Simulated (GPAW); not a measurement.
# TiSe (P6_3/mmc) in GPAW: single point with PBE

Aim: the single point of TiSe with PBE.

All numbers are computed with GPAW 26.7.0; they aren't measurements. Logs are shortened: lines on timing, memory, paths and dates and some standing lists are left out, and cuts for length are marked. The log counts tension as positive stress, the text compression.

## (1) The undisturbed crystal

The structure is hexagonal, space group P6_3/mmc (No. 194). The conventional cell has a = 3.559 Å, b = 3.559 Å, c = 6.220 Å, α = 90.00°, β = 90.00°, γ = 120.00°. Se (site symmetry -6m2) is surrounded by 6 Ti at 2.58 Å. Around Ti (site symmetry -3m) lie 6 Se at 2.58 Å.

## (2) Single point, PBE (atoms moved at random, drawn with an rms of 0.05 Å)

Input file run.py:

```python
from ase import Atoms
from ase.dft.bandgap import bandgap
from ase.io import write
from ase.units import GPa
from gpaw import GPAW, PW

atoms = Atoms(['Se', 'Se', 'Ti', 'Ti'],
              cell=[[3.559, 0.0, 0.0],
                    [-1.7795, 3.0821844121, 0.0],
                    [0.0, 0.0, 6.22]],
              scaled_positions=[[0.656519, 0.338641, 0.746998],
                                [0.33367, 0.659905, 0.248084],
                                [-0.000985, -0.004712, 0.503616],
                                [-0.012692, 0.006095, -0.001275]],
              pbc=True)

calc = GPAW(mode=PW(600),
            xc='PBE',
            kpts={'size': (9, 9, 5), 'gamma': True},
            occupations={'name': 'fermi-dirac', 'width': 0.05},
            nbands=34,
            convergence={'density': 1e-05, 'energy': 1e-05},
            maxiter=150,
            txt='gpaw.txt')
atoms.calc = calc
energy = atoms.get_potential_energy()
forces = atoms.get_forces()
stress = atoms.get_stress()
calc.write('gs.gpw')
write('result.traj', atoms)
print(f'Energy: {energy:.6f} eV')
print('Forces (eV/A):')
print(forces.round(4))
print('Stress (GPa):', (stress / GPa).round(3))
print('Fermi level:', round(calc.get_fermi_level(), 4), 'eV')
print(f'Gap: {bandgap(calc)[0]:.4f} eV, direct: {bandgap(calc, direct=True)[0]:.4f} eV')
```

Potentials or basis: GPAW PAW data sets (gpaw-data 1.2.1), pw.

The run is started by

```
$ OMP_NUM_THREADS=1 python run.py
```

gpaw.txt:

```text
__  _  _
 | _ |_)|_||  |
 |__||  | ||/\| - 26.7.0

Input parameters:
  mode=PW(ecut=600.0),
  convergence={'density': 1e-05, 'energy': 1e-05},
  kpts=MonkhorstPack(size=(9, 9, 5), gamma=True),
  maxiter=150,
  nbands=34,
  occupations=Occupations(name='fermi-dirac', width=0.05),
  xc=XC(name='PBE')

Diagonalizing LCAO Hamiltonian
Converting LCAO to pw mode

            Se

       Ti
         Se

       Ti

Atoms  # Å, Bohr magnetons
|   | symbol |         x |         y |         z |    initial magnetic moments |
|---|--------|-----------|-----------|-----------|-----------------------------|
| 0 |     Se |  1.733939 |  1.043754 |  4.646328 | ( 0.0000,  0.0000,  0.0000) |
| 1 |     Se |  0.013231 |  2.033949 |  1.543082 | ( 0.0000,  0.0000,  0.0000) |
| 2 |     Ti |  0.004879 | -0.014523 |  3.132492 | ( 0.0000,  0.0000,  0.0000) |
| 3 |     Ti | -0.056017 |  0.018786 | -0.007931 | ( 0.0000,  0.0000,  0.0000) |

Unit cell  # Å
| periodic |         x |        y |        z |  lengths |     angles |
|----------|-----------|----------|----------|----------|------------|
|      yes |  3.559000 | 0.000000 | 0.000000 | 3.559000 |  90.000000 |
|      yes | -1.779500 | 3.082184 | 0.000000 | 3.559000 |  90.000000 |
|      yes |  0.000000 | 0.000000 | 6.220000 | 6.220000 | 120.000000 |

Number of symmetries: 1
Symmetry operations  # r_c * U_cc + t_c -> r_c
|   | kind |            matrix            |
|---|------|------------------------------|
| 0 |  E   |  1, 0, 0,  0, 1, 0,  0, 0, 1 |

BZ-sampling:
  Number of BZ points: 405
  Number of IBZ points: 203

  Monkhorst-Pack size: [9, 9, 5]
  Monkhorst-Pack shift: [0, 0, 0]

K-points  # in reciprocal-cell coordinates
|     |                                coordinates |     weight |
|-----|--------------------------------------------|------------|
|   0 | (  0.00000000,   0.00000000,   0.00000000) | 0.00246914 |
|   1 | (  0.00000000,   0.00000000,   0.20000000) | 0.00493827 |
|   2 | (  0.00000000,   0.00000000,   0.40000000) | 0.00493827 |
|   3 | (  0.00000000,   0.11111111,  -0.40000000) | 0.00493827 |
|   4 | (  0.00000000,   0.11111111,  -0.20000000) | 0.00493827 |
|   5 | (  0.00000000,   0.11111111,   0.00000000) | 0.00493827 |
|   6 | (  0.00000000,   0.11111111,   0.20000000) | 0.00493827 |
|   7 | (  0.00000000,   0.11111111,   0.40000000) | 0.00493827 |
|   8 | (  0.00000000,   0.22222222,  -0.40000000) | 0.00493827 |
|   9 | (  0.00000000,   0.22222222,  -0.20000000) | 0.00493827 |
| ... |                                            |            |
| 202 | (  0.44444444,   0.44444444,   0.40000000) | 0.00493827 |

Plane wave coefficients: 2292
Cutoff: 600.0 eV

Spin-components: 1 (collinear spins)
Bands:           34
Projectors:      22
Spin-degeneracy: 2
Datatype:        complex128

Parallelization:
  kpt:    1
  domain: 1
  band:   1

Density:
  Valence electrons: 36.0
  Components: 1
  Grid points: [21 21 36]
  Charge: 0.0  # |e|

Potential:
  Grid points: [21 21 36]

species:
  Se:
    name:    Selenium
    Z:       34.0
    valence: 6
    core:    28
    charge:  0.0  # [|e|]
    compensation charges:
      type: gauss
      rc: 0.27  # [Å]
      lmax: 2
    cutoffs:
      filter: 1.77  # [Å]
      core: 2.67  # [Å]
    projectors
    | kind |    occ | energy [eV] | rcut [Å] |
    |------|--------|-------------|----------|
    |   4s |  2.000 |     -17.277 |    0.847 |
    |   4p |  4.000 |      -6.512 |    1.005 |
    |    s |        |       9.935 |    0.847 |
    |    p |        |      20.699 |    1.005 |
    |    d |        |       0.000 |    0.847 |

    Using partial waves for Se as LCAO basis

  Ti:
    name:    Titanium
    Z:       22.0
    valence: 12
    core:    10
    charge:  0.0  # [|e|]
    compensation charges:
      type: gauss
      rc: 0.38  # [Å]
      lmax: 2
    cutoffs:
      filter: 2.23  # [Å]
      core: 1.02  # [Å]
    projectors
    | kind |    occ | energy [eV] | rcut [Å] |
    |------|--------|-------------|----------|
    |   3s |  2.000 |     -62.623 |    1.270 |
    |   4s |  2.000 |      -4.466 |    1.270 |
    |   3p |  6.000 |     -38.862 |    1.058 |
    |   4p |  0.000 |      -1.466 |    1.058 |
    |   3d |  2.000 |      -4.258 |    1.058 |
    |    d |        |      22.953 |    1.058 |

    Using partial waves for Ti as LCAO basis

Reference energy: -178655.092824  # eV

eigensolver:
  PPCG
  Converge bands: occupied
  niter=2

density mixing:
  MSR1-Mixer
  Pratt-step length: 0.05
  Maximum mixing coefficient: 0.75
  Old densities: 10
  SVD Regularization: 0.005
  Good broyden scale: 1.0
  Trust region scale: 1.0
  Backstep threshold: 4.0
  History deletion threshold: 6.0
  Fourier metric: weight=20.0, sigma=0.015

occupation numbers:
  Fermi-Dirac:
    width: 0.0500  # eV

poisson solver:
  ecut: 4800.0  # eV

xc functional:
  name: PBE with 2 nearest neighbor stencil

convergence criteria:
- Maximum integral of absolute [dens]ity change: 1e-05 electrons / valence electron
- Maximum [total energy] change in last 3 cyles: 1e-05 eV / valence electron
- Maximum integral of absolute [eigenst]ate change: 4e-08 eV^2 / valence electron
maximum number of iterations: 150

SCF iterations
|iter     | |      energy | eigst |  dens |
|---------|-|-------------|-------|-------|
|iter:   1| |  -24.427834 | +0.40 |       |
|iter:   2| |  -24.461120 | -2.33 | -1.45 |
|iter:   3| |  -24.932121 | -1.40 | -1.47 |
|iter:   4| |  -25.268085 | -1.84 | -1.32 |
|iter:   5| |  -24.409855 | -2.36 | -1.16 |
|iter:   6| |  -24.405017 | -3.08 | -1.81 |
|iter:   7| |  -24.406224 | -3.83 | -2.32 |
|iter:   8| |  -24.406074 | -4.50 | -2.74 |
|iter:   9| |  -24.406082c| -5.42 | -3.34 |
|iter:  10| |  -24.406077c| -6.24 | -3.70 |
|iter:  11| |  -24.406075c| -7.51c| -4.32 |
|iter:  12| |  -24.406076c| -8.20c| -4.94 |
|iter:  13| |  -24.406076c| -8.77c| -5.43c|

Converged in 13 steps
Energy contributions relative to reference atoms: (reference = -178655.092824)

Energy contributions:
  Kinetic:          40.245860
  Coulomb:         -35.353029
  Zero:             -0.167591
  External:          0.000000
  Xc:              -29.114319
  Entropy:          -0.033994
  Spinorbit:         0.000000
  ----------------------------
  Free energy:     -24.423073
  Extrapolated:    -24.406076

dipole moment: (21.791375, 0.038581, 19.468451)  # |e|*Ang

Fermi level: 10.348
Eigenvalues  # (at kpt = [0.000, 0.000, 0.000])
| band index |      eig [eV] | occ [0-2] |
|------------|---------------|-----------|
|          0 |       -47.036 |     2.000 |
|        ... |               |           |
|         13 |         7.969 |     2.000 |
|         14 |         8.479 |     2.000 |
|         15 |         8.585 |     2.000 |
|         16 |         8.675 |     2.000 |
|         17 |         9.889 |     2.000 |
|         18 |         9.895 |     2.000 |
[... 8 lines left out ...]
|         27 |        14.405 |     0.000 |
|         28 |        17.361 |     0.000 |
|        ... |               |           |
|         33 |        22.201 |     0.000 |

No gap
No difference between direct/indirect transitions

Forces  # eV/Ang
|        x |        y |        z |
|----------|----------|----------|
|  0.22932 | -0.15575 |  0.22094 |  # Se   0
| -0.31859 |  0.19185 |  0.12047 |  # Se   1
| -0.25560 |  0.14775 | -0.37780 |  # Ti   2
|  0.34483 | -0.18384 |  0.03634 |  # Ti   3

Stress tensor  # eV/Ang^3
|         x |         y |         z |
|-----------|-----------|-----------|
| -0.004423 | -0.006269 | -0.000611 |
| -0.006269 | -0.012336 |  0.000405 |
| -0.000611 |  0.000405 | -0.071761 |

# Writing to gs.gpw (mode='')
```

Run time: 4.5 min. Hardware: 1 thread of AMD EPYC 7R43 (Zen 3), shared host; peak memory 0.51 GiB.

Results:

- Free energy: -24.4231 eV
- Pressure: 4.7 GPa
- Largest force: 0.479 eV/Å
- Band gap on the k mesh: none (metal or under the smearing width)

Forces on the atoms (eV/Å):
```
Se   0.229 -0.156  0.221
Se  -0.319  0.192  0.120
Ti  -0.256  0.148 -0.378
Ti   0.345 -0.184  0.036
```

Levels at points of the mesh, in eV from the Fermi level:
| k point | band 15 | band 16 | band 17 | band 18 | band 19 | band 20 | band 21 | band 22 |
| --- | --- | --- | --- | --- | --- | --- | --- | --- |
| (0.00, 0.00, 0.00) | -1.87 | -1.76 | -1.67 | -0.46 | -0.45 | -0.42 | -0.42 | 1.17 |
